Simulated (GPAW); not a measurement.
Crystal: C.

```xyz
8
Lattice="2.5221 0.0000 0.0000 -1.2611 2.1842 0.0000 0.0000 0.0000 8.2371" Properties=species:S:1:pos:R:3 pbc="T T T"
C     1.2611    0.7281    6.9501
C     0.0000    1.4561    2.8315
C     1.2611    0.7281    5.4056
C     0.0000    1.4561    1.2870
C     0.0000    0.0000    7.4649
C     0.0000    0.0000    3.3463
C     0.0000    0.0000    4.8908
C     0.0000    0.0000    0.7722
```

This is a hexagonal form of diamond, not graphite.

- Program: GPAW 26.7.0
- Task: relaxation of cell and atoms
- Functional: AM05
- Potentials or basis: PAW data sets generated in the run's folder for this functional
- Cutoff: 800 eV
- Basis: pw
- k mesh: 7 × 7 × 2
- Occupations: fermi-dirac, width 0.05 eV
- Spin: no spin polarisation

At the start: pressure -6.1 GPa; volume 5.67 Å³/atom.

Question: Where does the relaxation end?

Answer: Over 7 steps the energy falls by 3.5 meV/atom and the volume is 5.59 Å³/atom (-1.4 %); space group P6_3/mmc (No. 194, to 0.05 Å).

Step by step:
```csv
step,energy change (eV),largest force (eV/Å),pressure (GPa),volume (Å³)
1,0.0000,0.3297,-6.08,45.38
2,-0.0111,0.0901,-5.62,45.32
3,-0.0163,0.0770,-4.71,45.23
4,-0.0206,0.1559,-3.43,45.10
5,-0.0260,0.1672,-0.98,44.85
6,-0.0277,0.0764,0.16,44.73
7,-0.0280,0.0099,0.24,44.72
```

Final structure:
```
CELL_PARAMETERS angstrom
2.50191 0.00000 0.00000
-1.25096 2.16672 0.00000
0.00000 0.00000 8.25026
ATOMIC_POSITIONS crystal
C 0.66667 0.33333 0.84448
C 0.33333 0.66667 0.34448
C 0.66667 0.33333 0.65552
C 0.33333 0.66667 0.15552
C 0.00000 0.00000 0.90706
C 0.00000 0.00000 0.40706
C 0.00000 0.00000 0.59294
C 0.00000 0.00000 0.09294
```

Caveat: the k mesh is coarse; the real-space grid changes only in steps as the cell moves.

Cost: the AM05 cell relaxation behind this (8 atoms in its input) took 3 min on one thread of Arm Neoverse V1. The host was shared with other jobs, which can slow a run.
